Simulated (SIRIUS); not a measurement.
# TaRu (Cmmm) in SIRIUS: notebook

The runs below take TaRu through single point, with PBE.

Everything below comes from runs of SIRIUS 7.10.0. Logs are shortened: lines on timing, memory, paths and dates and some standing lists are left out, and cuts for length are marked. The log counts tension as positive stress, the text compression.

**1. The crystal as given**

Symmetry: Cmmm, No. 65, orthorhombic system. Conventional cell: a = 3.308 Å, b = 4.683 Å, c = 4.162 Å, α = 90.00°, β = 90.00°, γ = 90.00°. Ta (site symmetry mmm) has 4 Ru at 2.66 Å and 4 Ta at 2.87 Å as nearest neighbours. Ru (site symmetry mmm) is surrounded by 4 Ta at 2.66 Å and 4 Ru at 2.87 Å.

The cell comes from a database or a generator and needn't be the stable form of this composition.

**2. Single point, PBE**

sirius.json

```json
{
  "control": {
    "processing_unit": "cpu",
    "verbosity": 2,
    "num_bands_to_print": 23,
    "print_forces": true,
    "print_stress": true
  },
  "parameters": {
    "electronic_structure_method": "pseudopotential",
    "xc_functionals": ["XC_GGA_X_PBE", "XC_GGA_C_PBE"],
    "gk_cutoff": 9.2,
    "pw_cutoff": 18.4,
    "ngridk": [7, 7, 5],
    "shiftk": [0, 0, 0],
    "smearing": "fermi_dirac",
    "smearing_width": 0.0018374661,
    "num_bands": 23,
    "num_mag_dims": 0,
    "num_dft_iter": 100,
    "energy_tol": 1e-08,
    "density_tol": 1e-06
  },
  "iterative_solver": {
    "type": "davidson",
    "min_tolerance": 1e-09,
    "tolerance_scale": [0.1, 0.25]
  },
  "mixer": {
    "type": "anderson",
    "beta": 0.7,
    "max_history": 8
  },
  "settings": {
    "tol_ne": 1e-10,
    "pseudo_grid_cutoff": 6.5
  },
  "unit_cell": {
    "lattice_vectors": [
      [3.125837556718, -4.425007259863, 0.0],
      [3.125837556718, 4.425007259863, 0.0],
      [0.0, 0.0, 7.865839484843]
    ],
    "atom_coordinate_units": "lattice",
    "atom_types": ["Ta", "Ru"],
    "atom_files": {
      "Ru": "Ru.json",
      "Ta": "Ta.json"
    },
    "atoms": {
      "Ta": [
        [0.5, 0.5, 0.5]
      ],
      "Ru": [
        [0.0, 0.0, 0.0]
      ]
    }
  }
}
```

Potentials or basis: PseudoDojo 0.5 PBE standard (scalar relativistic).

Run with:

```
$ upf_to_json Ru.upf
$ upf_to_json Ta.upf
$ OMP_NUM_THREADS=1 sirius.scf --input=sirius.json --output=out.json --task=0
```

What it wrote:

```text
[info] SIRIUS version : 7.10.0
[info] number of MPI ranks           : 1
[info] MPI grid                      : 1 1
[info] maximum number of OMP threads : 1
[fft] FFT context for density and potential
[fft] =====================================
[fft]   comm size                             : 1
[fft]   plane wave cutoff                     : 18.4
[fft]   grid size                             : 36 36 50   total : 64800
[fft]   grid limits                           : -17 18   -17 18   -24 25
[fft]   number of G-vectors within the cutoff : 11407
[fft]   local number of G-vectors             : 11407
[fft]   number of G-shells                    : 3155
[fft] FFT context for coarse grid
[fft] =====================================
[fft]   comm size                             : 1
[fft]   plane wave cutoff                     : 18.4
[fft]   grid size                             : 36 36 50   total : 64800
[fft]   grid limits                           : -17 18   -17 18   -24 25
[fft]   number of G-vectors within the cutoff : 11407
[fft]   local number of G-vectors             : 11407
[fft]   number of G-shells                    : 3155
[unit cell] lattice vectors
[unit cell]   a1 :       3.1258375567     -4.4250072599      0.0000000000
[unit cell]   a2 :       3.1258375567      4.4250072599      0.0000000000
[unit cell]   a3 :       0.0000000000      0.0000000000      7.8658394848
[unit cell] reciprocal lattice vectors
[unit cell]   b1 :       1.0050402801     -0.7099632767      0.0000000000
[unit cell]   b2 :       1.0050402801      0.7099632767     -0.0000000000
[unit cell]   b3 :      -0.0000000000      0.0000000000      0.7987939900
[unit cell] unit cell volume :       217.59828482 [a.u.^3]
[unit cell] 1/sqrt(omega)    :         0.06779104
[unit cell] MT volume        :         0.00000000 ( 0.00%)
[unit cell] IT volume        :       217.59828482 (100.00%)
[unit cell] number of atom types : 2
[unit cell] type id : 0 symbol : Ta mt_radius :  14.490000 num_atoms : 1
[unit cell] type id : 1 symbol : Ru mt_radius :  15.830000 num_atoms : 1
[unit cell] total number of atoms : 2
[unit cell] number of symmetry classes : 2
[unit cell] number of PAW atoms : 0
[unit cell] atom id  type id  class id             position                      vector_field
[unit cell] ------------------------------------------------------------------------------------------
[unit cell]      0        0        0      0.50000   0.50000   0.50000      0.00000   0.00000   0.00000
[unit cell]      1        1        1      0.00000   0.00000   0.00000      0.00000   0.00000   0.00000
[unit cell] atom id         position (Cartesian, a.u.)
[unit cell] ---------------------------------------------
[unit cell]      0       3.125838    0.000000    3.932920
[unit cell]      1       0.000000    0.000000    0.000000
[unit cell] class id : 0 atom id : 0
[unit cell] class id : 1 atom id : 1
[unit cell] minimum bond length:     5.023815
[unit cell] total number of pseudo wave-functions: 20
[sym] space group number   : 65
[... 336 lines left out ...]
[find] Total energy                   :    -166.19366026 (Ha),    -332.38732051 (Ry)
[find] Free energy (E-TS)             :    -166.19454838 (Ha),    -332.38909677 (Ry)
[find] band gap (eV)                  :       0.00000000
[find] Efermi                         :       0.75482272
[find] iteration : 12, RMS : 5.513802420922e-08, energy difference : -2.443499624860e-09
[find] Hartree energy of density residual : 1.477499532227e-12
[find] bands are converged : true
[find] iterative solver converged : true
[find] converged after 13 SCF iterations!
[find] Charges and magnetic moments
[find] --------------------------------------------------------------------------------
[find] total charge          : 29.000000
[find] Energy
[find] --------------------------------------------------------------------------------
[find] valence_eval_sum               :      -6.84219011
[find] <rho|V^{XC}>                   :     -24.21075754
[find] <rho|E^{XC}>                   :     -31.87074569
[find] <mag|B^{XC}>                   :       0.00000000
[find] <rho|V^{H}>                    :      47.97712012
[find] one-electron contribution      :     -30.60855269 (Ha),     -61.21710538 (Ry)
[find] hartree contribution           :      23.98856006
[find] xc contribution                :     -31.87074569
[find] ewald contribution             :    -127.70292475
[find] PAW contribution               :       0.00000000
[find] smearing (-TS)                 :      -0.00088813
[find] SCF correction                 :       0.00000282
[find] Total energy                   :    -166.19366026 (Ha),    -332.38732051 (Ry)
[find] Free energy (E-TS)             :    -166.19454838 (Ha),    -332.38909677 (Ry)
[find] band gap (eV)                  :       0.00000000
[find] Efermi                         :       0.75482272
[ground_state] === stress tensor components [kbar] ===
[ground_state] === stress_kin ===
[ground_state] -44932.236512    0.000000    0.000000
[ground_state]     0.000000-44928.615321    0.000000
[ground_state]     0.000000    0.000000-44675.434765
[ground_state] === stress_har ===
[ground_state] -11458.564354    0.000000    0.000000
[ground_state]     0.000000-9874.706424    0.000000
[ground_state]     0.000000    0.000000-11101.162772
[ground_state] === stress_ewald ===
[ground_state] 56703.181481   -0.000000    0.000000
[ground_state]    -0.00000060748.451675    0.000000
[ground_state]     0.000000    0.00000055212.837607
[ground_state] === stress_vloc ===
[ground_state] 12672.144013   -0.000000    0.000000
[ground_state]    -0.000000 7150.228844    0.000000
[ground_state]     0.000000    0.00000013531.160505
[ground_state] === stress_xc ===
[ground_state] -9969.697568    0.000000    0.000000
[ground_state]     0.000000-9960.501864    0.000000
[ground_state]     0.000000    0.000000-9972.920570
[ground_state] === stress_core ===
[ground_state] 20295.998120   -0.000000    0.000000
[ground_state]    -0.00000020305.659311    0.000000
[ground_state]     0.000000    0.00000020285.031775
[ground_state] === stress_nonloc ===
[ground_state] -23324.594879    0.000000    0.000000
[ground_state]     0.000000-23429.392270    0.000000
[ground_state]     0.000000    0.000000-23268.045491
[ground_state] === stress_us_nl ===
[ground_state] -23324.594879    0.000000    0.000000
[ground_state]     0.000000-23429.392270    0.000000
[ground_state]     0.000000    0.000000-23268.045491
[ground_state] === stress_total ===
[ground_state]   -13.769699   -0.000000    0.000000
[ground_state]    -0.000000   11.123951    0.000000
[ground_state]     0.000000    0.000000   11.466289
[ground_state] ==== total Forces in Ha/bohr =====
[ground_state] atom:    0, force:       0.0000000      0.0000000      0.0000000
[ground_state] atom:    1, force:       0.0000000      0.0000000      0.0000000
[ground_state] ==== ultrasoft contribution from Qij =====
[ground_state] atom:    0, force:       0.0000000      0.0000000      0.0000000
[ground_state] atom:    1, force:       0.0000000      0.0000000      0.0000000
[ground_state] ==== non-local contribution from Beta-projector =====
[ground_state] atom:    0, force:       0.0000000      0.0000000      0.0000000
[ground_state] atom:    1, force:       0.0000000      0.0000000      0.0000000
[ground_state] ==== contribution from local potential =====
[ground_state] atom:    0, force:       0.0000000      0.0000000      0.0000000
[ground_state] atom:    1, force:       0.0000000      0.0000000      0.0000000
[ground_state] ==== contribution from core density =====
[ground_state] atom:    0, force:       0.0000000      0.0000000      0.0000000
[ground_state] atom:    1, force:       0.0000000      0.0000000      0.0000000
[ground_state] ==== Ewald forces from ions =====
[ground_state] atom:    0, force:       0.0000000      0.0000000      0.0000000
[ground_state] atom:    1, force:       0.0000000      0.0000000      0.0000000
[~DFT_ground_state] local op. applied: 33758
[~DFT_ground_state] evp. work count: 5962.67
[~DFT_ground_state] number of iterative solver steps: 1996
```

Wall time 70 s (1 thread of Arm Neoverse V2, shared host); peak memory 0.47 GiB.

What came out:

- Free energy: -4522.3840 eV
- Pressure: -0.3 GPa
- Band gap on the k mesh: none (metal or under the smearing width)

Stress tensor (GPa, compression positive):
```
 1.38  0.00  0.00
 0.00 -1.11  0.00
 0.00  0.00 -1.15
```

**3. Single point, PBE**

Changes to sirius.json since step 2:

```diff
@@ -11,4 +11,4 @@
     "xc_functionals": ["XC_GGA_X_PBE", "XC_GGA_C_PBE"],
-    "gk_cutoff": 9.2,
-    "pw_cutoff": 18.4,
+    "gk_cutoff": 6.4,
+    "pw_cutoff": 20.0,
     "ngridk": [7, 7, 5],
@@ -34,4 +34,3 @@
   "settings": {
-    "tol_ne": 1e-10,
-    "pseudo_grid_cutoff": 6.5
+    "tol_ne": 1e-10
   },
```

Potentials or basis: GBRV 1.5 PBE (ultrasoft).

Run with:

```
$ upf_to_json ru_pbe_v1.2.uspp.F.UPF
$ upf_to_json ta_pbe_v1.uspp.F.UPF
$ OMP_NUM_THREADS=1 sirius.scf --input=sirius.json --output=out.json --task=0
```

Run time: 35 s. Hardware: 1 thread of Arm Neoverse V2, shared host; peak memory 0.47 GiB.

It converged, with:

- Free energy: -4573.6407 eV
- Pressure: -1.6 GPa
- Band gap on the k mesh: none (metal or under the smearing width)

Stress tensor (GPa, compression positive):
```
 0.04  0.00  0.00
 0.00 -2.35  0.00
 0.00  0.00 -2.48
```
